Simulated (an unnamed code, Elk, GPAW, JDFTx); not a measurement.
Fitting the PBE energy curve of ZnSe

```
Se Zn
1.0
     0.00000    2.83380    2.83380
     2.83380    0.00000    2.83380
     2.83380    2.83380    0.00000
Se Zn
1 1
Direct
  0.75000 0.75000 0.75000
  0.00000 0.00000 0.00000
```

The cell was scaled at fixed shape and fractions and run with Elk, all-electron APW+lo, large basis; PBE, k mesh 8 × 8 × 8 on the cell of 2 atoms, fermi-dirac occupations of 0.05 eV, no spin polarisation, no spin-orbit coupling. Energies are those that the program minimises, any entropy of the smearing included.

```csv
V (Å³/atom),energy over the lowest row (meV/atom)
21.3912,42.04
21.8463,?
22.3015,13.03
22.7566,5.05
23.2117,0.84
23.6669,0.00
24.1220,2.16
```

Q: Fit the third-order Birch-Murnaghan form, give V0, B0 and B′, and predict the energy left open.

A: With y = (V0/V)^(2/3), E = E0 + (9 V0 B0/16) [(y - 1)³ B′ + (y - 1)² (6 - 4y)]. Least squares through the rows shown give V0 = 23.5602 Å³/atom, E0 = -0.09 meV, B0 = 56.34 GPa (1 eV/Å³ = 160.218 GPa) and B′ = 4.66, with a largest miss of 0.01 meV. At V = 21.8463 the form with these constants gives 25.19 meV; the run gave 25.25 meV an atom. Other set-ups at this level, from all their volumes (Å³/atom, GPa): unnamed code, unnamed-code PAW (earlier soft set): V0 23.552, B0 56.79; GPAW, GPAW PAW data sets (gpaw-data 1.2.1): V0 23.545, B0 57.26; JDFTx, PseudoDojo-SR-PBE-0.5-standard with smoothed tails: V0 23.550, B0 56.69; the unnamed code, all-electron LAPW, scalar-relativistic: V0 23.558, B0 56.59. Measured volume: 22.77 Å³/atom at 300 K (a printed reference work), so the fit lies +3.5 % from it. The runs are for a static lattice.

Wall-clock times with 2 atoms in the input, where recorded: PBE equation of state in the unnamed code (2 runs), 15 s to 1.9 min each on one thread. The hosts were shared with other jobs. The unnamed code was a development build.
